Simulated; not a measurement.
# LaCo2As2 (I4/mmm): reference runs

How does LaCo2As2 come out in PBE? The cell is run as given and disturbed.

Program: an electronic-structure code. These are calculated values, not measurements. Logs are shortened: lines on timing, memory, paths and dates and some standing lists are left out, and cuts for length are marked.

**1. The crystal as given**

It takes space group I4/mmm (No. 139, tetragonal). The conventional cell has a = 4.044 Å, b = 4.044 Å, c = 10.520 Å, α = 90.00°, β = 90.00°, γ = 90.00°. Around La (site symmetry 4/mmm) lie 8 As at 3.21 Å and 8 Co at 3.32 Å. As (site symmetry 4mm) has 4 Co at 2.34 Å as nearest neighbours. Co (site symmetry -4m2) is surrounded by 4 As at 2.34 Å.

**2. Single point, PBE, collinear spin, ferromagnetic start**

File input.yaml:

```yaml
crystal:
  lattice:
    - [-2.0222, 2.0222, 5.26]
    - [2.0222, -2.0222, 5.26]
    - [2.0222, 2.0222, -5.26]
  atoms:
    - { symbol: La, position: [0.0, 0.0, 0.0] }
    - { symbol: As, position: [0.63801, 0.63801, 0.0] }
    - { symbol: As, position: [0.36199, 0.36199, 0.0] }
    - { symbol: Co, position: [0.25, 0.75, 0.5], spin: 2.0 }
    - { symbol: Co, position: [0.75, 0.25, 0.5], spin: 2.0 }
hamiltonian:
  xc: pbe
  pseudopotentials: { kind: paw }
magnetization:
  spin_polarized: true
kpoints:
  mp_grid: { grid: [9, 9, 9] }
scf:
  occupations: { method: fermi_dirac, width: 0.05 }
output:
  forces: true
  stress: true
  eigenvalues: true
```

Potentials or basis: built-in PAW.

On the command line:

```console
$ dft run input.yaml --threads 2 --pin off --max-ram 5120MiB --backend cpu --events-out ev --progress --plain --runs-dir out
```

Log:

```text
Warning: RAYON_NUM_THREADS=2 ignored (pool sized by the plan → 2); use --threads N
basis.fft_grid_basis auto: the FFT boxes are laid along the combinations [[1, 0, 1], [0, 1, 1], [0, 0, 1]] of the cell's own vectors, 4.044, 4.044 and 5.987 Å long. The dense box has 30×30×45 points. Along the cell's own vectors, as sized, it would have 45×45×45, 2.25 times as many. Of the 16 symmetry operations that the crystal satisfies within crystal.symmetry.tolerance (time reversal apart; of a slab, those that keep its plane) the dense box along the cell's own vectors carries 16, and the one as laid loses 12 of those. basis.fft_grid_basis: typed keeps the cell's own vectors: state it where this run's energies or levels are differenced outside the engine with another run's, or held beside a run that keeps those vectors.
Engine: dft, aarch64-unknown-linux-gnu
Pseudopotentials: kind: paw
Pseudopotential: La, paw, valence charge 11, recommended cutoff 420 eV (normal), La.paw
Pseudopotential: As, paw, valence charge 15, recommended cutoff 420 eV (normal), As.paw
Pseudopotential: Co, paw, valence charge 17, recommended cutoff 420 eV (normal), Co.paw
Functional definition: PBE
  parameter kappa = 0.804
  parameter beta = 0.06672455060314922
  exchange = pbe_x(kappa = kappa, mu = beta*pi^2/3)
  correlation = pbe_c(beta = beta)
Crystal: 5 atoms, lattice volume = 86.039 Å³
Basis set: ecut = 420 eV, 1677 PW (Γ), FFT grids on a1+a3, a2+a3, a3, exchange–correlation on 60×60×90 points (8 copies of the dense FFT grid, shifted against one another)
Bands: 48, of which v1, the nominal top of the filled ones, is band 38 counted from 1 (37 counted from 0)
Symmetry: 16 space group operations
Space group: I4/mmm (ITA 139), of the structure as read, at distance tolerance 4.4e-5 Å
Magnetic group: BNS 139.531 (UNI 1191), of the structure as read, at distance tolerance 4.4e-5 Å
k-points: 75 of 729
Non-local potential: La, projectors of the file, l = 0: 3, l = 1: 2, l = 2: 2, l = 3: 3
Non-local potential: As, projectors of the file, l = 0: 2, l = 1: 2, l = 2: 3, l = 3: 1
Non-local potential: Co, projectors of the file, l = 0: 3, l = 1: 2, l = 2: 3, l = 3: 1
PAW form: soft (Blöchl's): semilocal exchange-correlation on the pseudo side does not see the compensation charge
PAW one-centre angular grid: La, 590 points (default); XC on 64 Gauss nodes
PAW one-centre angular grid: As, 590 points (default); XC on 64 Gauss nodes
PAW one-centre angular grid: Co, 590 points (default); XC on 64 Gauss nodes
Initial density: superposition of atomic densities (chi_scale 0.1, normalization cell, long waves kept (reshape's long-wave potential 0.00 eV rms))
Starting moments: Σ|m| = 4 μB on 2 of 5 sites
Initial wavefunctions: pseudopotential atomic-orbital guess
Functional: x = pbe(κ = 0.804, μ = 0.2195149727645171), c = pbe(β = 0.06672455060314922)
SCF iter   1: F=—  HF=-26219.468978 eV  |F-HF|=—  |Δ(HF+E_count)|=         —  Δρ=9.50e-2 (↑9.50e-2 ↓4.72e-2)  dr2=1.81e1  dr2_m=7.12e-1  M=2.623 μB ∫|m|=3.278 μB  β_m=0.30  ethr=3.10e-3  ⟨swp⟩=5.4  Hψ=25248  notcnv=0
Mixer restart at iter 1: flushing history
preconditioner: auto → Kerker (q_TF=auto, 2.667 Å⁻¹)  [metal: Δε(μ)=0.001 eV  Ē_g=7.124 eV  σ=0.050 eV  W_gap=0.00  n_scr=32 (ndim 8)  ℏωp=24.4 eV  f_vac=0.000  D(μ)=7.04/eV (n_scr^D=78)]
spin=Collinear: Kerker preconditioning applied to the charge; magnetization (m = ρ↑ − ρ↓) channel mixes plain (no charge-response kernel on spin).
SCF iter   2: F=—  HF=-26215.166552 eV  |F-HF|=—  |Δ(HF+E_count)|=    4.30e0  Δρ=4.36e-2 (↑3.00e-2 ↓4.36e-2)  dr2=1.04e0  dr2_m=9.22e-1  M=2.356 μB ∫|m|=2.727 μB  β_m=0.32  ethr=3.10e-3  ⟨swp⟩=3.2  Hψ=16993  notcnv=0
SCF iter   3: F=—  HF=-26216.255250 eV  |F-HF|=—  |Δ(HF+E_count)|=    1.09e0  Δρ=4.32e-2 (↑2.78e-2 ↓4.32e-2)  dr2=5.45e-1  dr2_m=9.12e-1  M=2.111 μB ∫|m|=2.440 μB  β_m=0.19  ethr=1.39e-3  ⟨swp⟩=2.0  Hψ=11074  notcnv=0  defer=277
SCF iter   4: F=—  HF=-26217.058007 eV  |F-HF|=—  |Δ(HF+E_count)|=   8.03e-1  Δρ=3.92e-2 (↑2.06e-2 ↓3.92e-2)  dr2=4.86e-1  dr2_m=6.52e-1  M=1.962 μB ∫|m|=2.257 μB  β_m=0.41  ethr=7.27e-4  ⟨swp⟩=2.2  Hψ=9108  notcnv=0  defer=277
SCF iter   5: F=—  HF=-26218.276799 eV  |F-HF|=—  |Δ(HF+E_count)|=    1.22e0  Δρ=1.65e-2 (↑1.65e-2 ↓1.11e-2)  dr2=7.36e-2  dr2_m=1.34e-1  M=1.749 μB ∫|m|=1.987 μB  β_m=0.60  ethr=6.48e-4  ⟨swp⟩=3.3  Hψ=12555  notcnv=0  defer=283
SCF iter   6: F=—  HF=-26218.409643 eV  |F-HF|=—  |Δ(HF+E_count)|=   1.33e-1  Δρ=6.13e-3 (↑4.77e-3 ↓6.13e-3)  dr2=5.04e-2  dr2_m=5.59e-4  M=1.602 μB ∫|m|=1.782 μB  β_m=0.80  ethr=9.81e-5  ⟨swp⟩=3.3  Hψ=16475  notcnv=0  defer=236
SCF iter   7: F=—  HF=-26218.416899 eV  |F-HF|=—  |Δ(HF+E_count)|=   7.26e-3  Δρ=5.37e-4 (↑4.36e-4 ↓5.37e-4)  dr2=1.46e-3  dr2_m=1.09e-5  M=1.623 μB ∫|m|=1.801 μB  β_m=0.77  ethr=6.72e-5  ⟨swp⟩=2.1  Hψ=13350  notcnv=0  defer=229
SCF iter   8: F=—  HF=-26218.416461 eV  |F-HF|=—  |Δ(HF+E_count)|=   4.37e-4  Δρ=4.80e-4 (↑2.19e-4 ↓4.80e-4)  dr2=5.39e-4  dr2_m=3.15e-5  M=1.626 μB ∫|m|=1.805 μB  β_m=0.72  ethr=1.95e-6  ⟨swp⟩=2.0  Hψ=13688  notcnv=0  defer=229
SCF iter   9: F=—  HF=-26218.416363 eV  |F-HF|=—  |Δ(HF+E_count)|=   9.79e-5  Δρ=2.15e-4 (↑9.28e-5 ↓2.15e-4)  dr2=6.85e-5  dr2_m=5.91e-6  M=1.626 μB ∫|m|=1.805 μB  β_m=0.86  ethr=7.18e-7  ⟨swp⟩=2.0  Hψ=11351  notcnv=0  defer=229
SCF iter  10: F=—  HF=-26218.416368 eV  |F-HF|=—  |Δ(HF+E_count)|=   4.18e-6  Δρ=7.40e-5 (↑5.17e-5 ↓7.40e-5)  dr2=1.15e-5  dr2_m=1.36e-7  M=1.625 μB ∫|m|=1.805 μB  β_m=0.87  ethr=9.13e-8  ⟨swp⟩=2.0  Hψ=10305  notcnv=0  defer=229
SCF iter  11: F=—  HF=-26218.416368 eV  |F-HF|=—  |Δ(HF+E_count)|=   1.44e-7  Δρ=3.31e-5 (↑3.31e-5 ↓1.52e-5)  dr2=1.26e-6  dr2_m=8.03e-8  M=1.625 μB ∫|m|=1.805 μB  β_m=0.90  ethr=1.54e-8  ⟨swp⟩=2.0  Hψ=9690  notcnv=0  defer=229
SCF iter  12: F=—  HF=-26218.416368 eV  |F-HF|=—  |Δ(HF+E_count)|=   1.97e-8  Δρ=9.55e-6 (↑9.55e-6 ↓6.57e-6)  dr2=2.12e-7  dr2_m=2.09e-9  M=1.625 μB ∫|m|=1.805 μB  β_m=0.95  ethr=1.69e-9  ⟨swp⟩=2.0  Hψ=9365  notcnv=0  defer=229
SCF iter  13: F=—  HF=-26218.416368 eV  |F-HF|=—  |Δ(HF+E_count)|=   8.39e-9  Δρ=1.61e-6 (↑1.61e-6 ↓1.06e-6)  dr2=6.73e-9  dr2_m=9.17e-11  M=1.625 μB ∫|m|=1.805 μB  β_m=0.98  ethr=2.83e-10  ⟨swp⟩=2.0  Hψ=9215  notcnv=0  defer=229
SCF iter  14: F=-26218.416368 eV  HF=-26218.416368 eV  |F-HF|=2.47e-10  |Δ(HF+E_count)|=  6.04e-10  Δρ=3.45e-7 (↑3.45e-7 ↓3.34e-7)  dr2=3.62e-10  dr2_m=3.79e-13  M=1.625 μB ∫|m|=1.805 μB  ethr=8.97e-12  ⟨swp⟩=8.2  Hψ=24403  notcnv=0
SCF 1 converged in 14 iterations: F = -26218.416368 eV  dr2 = 3.62e-10
SCF converged after 14 iterations
Magnetization: 1.6252 μB (38.3126 up, 36.6874 down)
Absolute magnetization: 1.8077 μB (∫|ρ↑−ρ↓|, with the PAW one-centre terms)
Spin contamination: 0.0448 ħ² per cell (⟨S²⟩ above its minimum at these occupations)
Per-site moments (μB) at R_I (Å): [(0.01547575486595494, 1.322993562333134), (0.012533491220046308, 0.9653993387414433), (0.012533491220046237, 0.9653993387414432), (0.7851029534338749, 0.9653993387414432), (0.7851029534338748, 0.9653993387414432)]
Free energy (F): -26218.416368 eV
Harris-Foulkes:  -26218.416368 eV  (|F-HF|=2.47e-10)
Internal energy: -26218.392064 eV  (E = F + TS)
E sigma→0 (E₀):  -26218.404216 eV
Entropy (-TS):   -0.024304 eV (-4.861 meV/atom)
Fermi energy:    15.246539 eV
--- Per-component energies (eV) ---
  E_band       = -925.957563
  E_kinetic    = 1312.436981
  E_local      = -11531.006142  (includes V_loc(G=0)·N_el)
  E_nonlocal   = -324.132177
  E_hartree    = 5465.192636
  E_xc         = -617.757074
  E_vxc        = -719.463905  (∫ρ·V_xc dr)
  E_paw        = -12127.350063  (= ΣΔE_a)
  E_vpaw       = -594.178837  (= ΣTr[D̂ρ^β])
  E_aug_tail   = 0.000198  (compensation charges beyond the density's cutoff)
  E_ewald      = -8395.776423
  E_smearing   = -0.024304  (= −TS)
  E_closure    = -0.000000  (closes the sum)
  Σ components = -26218.416368   (vs F -26218.416368, Δ=0.00e0)
--- Forces (eV/Å), atoms counted from 1 ---
  atom   1  La     0.00000000     0.00000000     0.00000000
  atom   2  As     0.00000000     0.00000000     0.07752940
  atom   3  As    -0.00000000     0.00000000    -0.07752940
  atom   4  Co    -0.00000000     0.00000000     0.00000000
  atom   5  Co     0.00000000     0.00000000     0.00000000
  max |Σ_I F_I| component: 1.39e-17 eV/Å
--- Stress (GPa, compression-positive) ---
        1.377984      -0.000000       0.000000
       -0.000000       1.377984       0.000000
        0.000000       0.000000       1.093615
  P = ⅓ Tr σ = 1.2832 GPa (12.832 kbar)
--- Band table (eV; the first three rows and the last of 150) ---
  k-point 0 ↑: bands = ["-79.9337", "-79.9278", "-43.3524", "-43.3524", "-43.3163", "-43.3163", "-43.0697", "-43.0622", "-20.6203", "-20.6059", "-20.6059", "-20.6000", "-20.6000", "-20.5969", "-20.5501", "-20.5490", "-20.5403", "-20.5374", "-17.2326", "-1.1275", "-0.8883", "-0.8883", "2.1234", "4.6884", "8.9192", "11.4847", "11.4847", "11.8178", "11.8178", "12.0274", "12.0640", "13.5250", "13.6870", "14.0169", "14.0169", "14.0937", "14.2456", "14.4483", "16.1544", "16.1544", "17.0757", "17.4901", "17.4975", "17.6531", "17.6531", "18.1643", "18.1643", "18.4349"]
  k-point 1 ↑: bands = ["-79.9333", "-79.9281", "-43.3529", "-43.3478", "-43.3210", "-43.3159", "-43.0692", "-43.0626", "-20.6203", "-20.6064", "-20.6060", "-20.6003", "-20.6000", "-20.5968", "-20.5498", "-20.5489", "-20.5402", "-20.5376", "-17.2246", "-1.1010", "-1.0098", "-0.9378", "2.3847", "4.6102", "9.1277", "11.0535", "11.3120", "11.5201", "11.9120", "12.1633", "12.2187", "13.5191", "13.6823", "13.8528", "13.9447", "13.9687", "14.4362", "14.5154", "15.4764", "16.4686", "17.2776", "17.4752", "17.5312", "17.6155", "17.6327", "17.7663", "18.2773", "18.3474"]
  k-point 2 ↑: bands = ["-79.9324", "-79.9290", "-43.3542", "-43.3361", "-43.3330", "-43.3149", "-43.0681", "-43.0637", "-20.6203", "-20.6077", "-20.6062", "-20.6009", "-20.5997", "-20.5966", "-20.5489", "-20.5486", "-20.5402", "-20.5380", "-17.2049", "-1.2108", "-1.0607", "-1.0400", "2.9116", "4.4731", "9.2946", "10.3727", "10.6831", "11.6375", "12.1024", "12.3614", "12.4156", "13.3614", "13.5304", "13.7520", "13.7734", "13.7879", "14.5708", "14.6295", "14.9725", "17.0392", "17.1932", "17.4914", "17.5133", "17.5248", "17.5680", "17.6529", "18.1071", "18.3496"]
  k-point 74 ↓: bands = ["-79.0008", "-78.9950", "-42.3673", "-42.3673", "-42.3320", "-42.3320", "-42.3080", "-42.3006", "-20.6190", "-20.6039", "-20.6037", "-20.5949", "-20.5947", "-20.5941", "-20.5458", "-20.5432", "-20.5356", "-20.5344", "-17.2183", "-1.2775", "-0.9591", "-0.8601", "3.4118", "3.4135", "10.2168", "11.4168", "11.6237", "11.6848", "11.8895", "12.2821", "13.1730", "13.4019", "14.3419", "14.5151", "14.7996", "15.1043", "15.7428", "15.8634", "16.1658", "16.7114", "17.1692", "17.2882", "17.3492", "17.5341", "17.7447", "17.7938", "17.8179", "17.9705"]
```

Wall time 28 s (2 threads of Arm Neoverse V2, shared host); peak memory 0.73 GiB.

What came out:

* Free energy: -26218.4164 eV
* Pressure: 1.3 GPa
* Largest force: 0.078 eV/Å
* Band gap on the k mesh: none (metal or under the smearing width)
* Net moment: 1.63 μB per cell
* Absolute moment: 1.81 μB per cell
* Site moments: La +0.02; As +0.01; Co +0.79 μB

Forces on the atoms (eV/Å):
```
La   0.000  0.000  0.000
As   0.000  0.000  0.078
As   0.000  0.000 -0.078
Co   0.000  0.000  0.000
Co   0.000  0.000  0.000
```

Spin-orbit coupling is left out, which matters for the levels of La.

**3. Single point, PBE, collinear spin, ferromagnetic start (atoms moved at random, drawn with an rms of 0.05 Å)**

File input.yaml:

```yaml
crystal:
  lattice:
    - [-2.0222, 2.0222, 5.26]
    - [2.0222, -2.0222, 5.26]
    - [2.0222, 2.0222, -5.26]
  atoms:
    - { symbol: La, position: [-0.005647, -0.00163, -0.002544] }
    - { symbol: As, position: [0.637729, 0.6314, 0.000403] }
    - { symbol: As, position: [0.349112, 0.348886, -0.02472] }
    - { symbol: Co, position: [0.241478, 0.740025, 0.491344], spin: 2.0 }
    - { symbol: Co, position: [0.752312, 0.242487, 0.495239], spin: 2.0 }
hamiltonian:
  xc: pbe
  pseudopotentials: { kind: paw }
magnetization:
  spin_polarized: true
kpoints:
  mp_grid: { grid: [9, 9, 9] }
scf:
  occupations: { method: fermi_dirac, width: 0.05 }
output:
  forces: true
  stress: true
  eigenvalues: true
  write_density: true
  write_potential: true
  elf: true
  volumetric_format: npy
```

Potentials or basis: built-in PAW.

On the command line:

```console
$ dft run input.yaml --threads 2 --pin off --max-ram 5120MiB --backend cpu --events-out ev --progress --plain --runs-dir out
```

Log:

```text
Warning: RAYON_NUM_THREADS=2 ignored (pool sized by the plan → 2); use --threads N
Engine: dft, aarch64-unknown-linux-gnu
[... 88 lines left out ...]
  k-point 1 ↑: bands = ["-79.9236", "-79.9184", "-43.3511", "-43.3202", "-43.3193", "-43.2877", "-43.0690", "-43.0625", "-20.6343", "-20.6201", "-20.6174", "-20.6126", "-20.6100", "-20.6076", "-20.5600", "-20.5578", "-20.5509", "-20.5478", "-17.2154", "-1.0959", "-1.0103", "-0.9356", "2.3880", "4.6341", "9.0810", "11.0553", "11.3419", "11.5311", "11.9346", "12.1746", "12.2969", "13.5216", "13.6623", "13.8527", "13.9572", "14.0014", "14.4441", "14.5027", "15.4328", "16.4329", "17.2883", "17.4840", "17.5431", "17.6277", "17.6460", "17.7704", "18.2770", "18.3758"]
  k-point 2 ↑: bands = ["-79.9228", "-79.9192", "-43.3481", "-43.3276", "-43.3125", "-43.2907", "-43.0680", "-43.0634", "-20.6342", "-20.6210", "-20.6180", "-20.6128", "-20.6101", "-20.6074", "-20.5594", "-20.5573", "-20.5509", "-20.5482", "-17.1954", "-1.2179", "-1.0597", "-1.0306", "2.9143", "4.4954", "9.2646", "10.4062", "10.6696", "11.6401", "12.1250", "12.3597", "12.4951", "13.3674", "13.5108", "13.7383", "13.8040", "13.8261", "14.5788", "14.6129", "14.9459", "17.0280", "17.2005", "17.5051", "17.5249", "17.5377", "17.5813", "17.6594", "18.1081", "18.3331"]
  k-point 364 ↓: bands = ["-78.9823", "-78.9793", "-42.3645", "-42.3476", "-42.3180", "-42.3139", "-42.2842", "-42.2766", "-20.6318", "-20.6167", "-20.6151", "-20.6080", "-20.6064", "-20.6046", "-20.5540", "-20.5517", "-20.5469", "-20.5444", "-17.1752", "-1.3278", "-1.0461", "-1.0075", "3.2802", "4.3039", "9.5881", "10.2222", "10.9734", "11.8002", "12.0794", "12.5332", "13.4981", "13.8721", "14.0150", "14.1739", "14.3201", "14.4536", "15.0310", "15.6813", "15.8806", "16.4525", "17.2497", "17.4245", "17.4457", "17.6053", "17.6417", "17.6492", "17.7945", "18.6106"]
```

v_z.tsv:

```text
# z_ang	v_es[eV]	v_tot_up[eV]	v_tot_dn[eV]
# format = dft-planar-average/11
# xc	pbe
# density_cutoff_ev	1680
# datasets	La=:simpson_from_first_knot:soft	As=:simpson_from_first_knot:soft	Co=:simpson_from_first_knot:soft
# lattice	-2.022200000	2.022200000	5.260000000
# lattice	2.022200000	-2.022200000	5.260000000
# lattice	2.022200000	2.022200000	-5.260000000
# sites	5
# site	57	0.002978701	-0.013267654	-0.024895580
# site	33	-0.011983557	0.013613450	6.673498760
# site	33	-0.050445801	-0.049531767	3.801496680
# site	27	2.001757580	-0.014565907	2.578236340
# site	27	-0.029495809	2.032440421	2.627685600
0.000000	8.341203e0	-3.837515e0	-3.885520e0
0.133048	8.276455e0	-3.883000e0	-3.928032e0
0.266096	8.159764e0	-3.961404e0	-3.999114e0
0.399145	8.015447e0	-4.047717e0	-4.072593e0
0.532193	7.875856e0	-4.107191e0	-4.113610e0
0.665241	7.775014e0	-4.104416e0	-4.088816e0
[... 37 lines left out ...]
5.721072	8.281456e0	-3.878714e0	-3.921899e0
5.854120	8.341973e0	-3.836836e0	-3.884297e0
```

Wall time 5.8 min (2 threads of Arm Neoverse V2, shared host); peak memory 2 GiB.

Results:

* Free energy: -26218.3792 eV
* Pressure: 1.1 GPa
* Largest force: 0.691 eV/Å
* Band gap on the k mesh: none (metal or under the smearing width)
* Net moment: 1.64 μB per cell
* Absolute moment: 1.83 μB per cell
* Site moments: La +0.02; As +0.01; Co +0.79 μB

Forces on the atoms (eV/Å):
```
La  -0.171 -0.012  0.005
As  -0.102 -0.311  0.232
As   0.317  0.559 -0.253
Co  -0.188  0.246  0.172
Co   0.144 -0.482 -0.156
```

Levels at points of the mesh, in eV from the Fermi level:
Spin up:
```csv
k point,band 35,band 36,band 37,band 38,band 39,band 40,band 41,band 42
"(0.00, 0.00, 0.00)",-1.22,-1.11,-0.97,-0.81,0.86,0.88,1.85,2.26
```
Spin down:
| k point | band 34 | band 35 | band 36 | band 37 | band 38 | band 39 | band 40 | band 41 |
| --- | --- | --- | --- | --- | --- | --- | --- | --- |
| (0.00, 0.00, 0.00) | -0.86 | -0.70 | -0.69 | -0.57 | 0.49 | 1.12 | 1.15 | 2.00 |
